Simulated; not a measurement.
HfCo:

```
Hf Co
1.0
     3.16400    0.00000    0.00000
     0.00000    3.16400    0.00000
     0.00000    0.00000    3.16400
Hf Co
1 1
Cartesian
  1.5820 1.5820 1.5820
  0.0000 0.0000 0.0000
```

Base run:

| Quantity | Value |
| --- | --- |
| Program | unnamed code |
| Functional | PBE |
| Potentials or basis | built-in PAW |
| Cutoff | 420 eV (not typed: the program's choice for these potentials) |
| k mesh | 7 × 7 × 7 |
| Occupations | fermi-dirac, width 0.05 eV |
| Spin | collinear spin, ferromagnetic start |
| Starting moments | [0.0, 1.0] μB |
| Fixed moment | 1 μB |

Its results: pressure 0.4 GPa; site moments Hf -0.01; Co +1.04 μB.

Q: The run is repeated on the same cell with these changes: fixed moment from 1 μB to 2 μB; moments at the start from [0.0, 1.0] to [0.0, 2.0]. What comes out?

A: Pressure 4.4 GPa; site moments Hf +0.20; Co +1.59 μB.

Caveats: the total moment is fixed, so each spin has its own Fermi level; the thresholds are loose for stress.

Cost: of two timed runs behind this (PBE single point; inputs of 2 atoms), the shorter needed 0.99 s of wall time and the longer 1 s, on 2 threads of Intel Xeon Platinum 8488C (Sapphire Rapids). The hosts were shared, and the program was a development build.
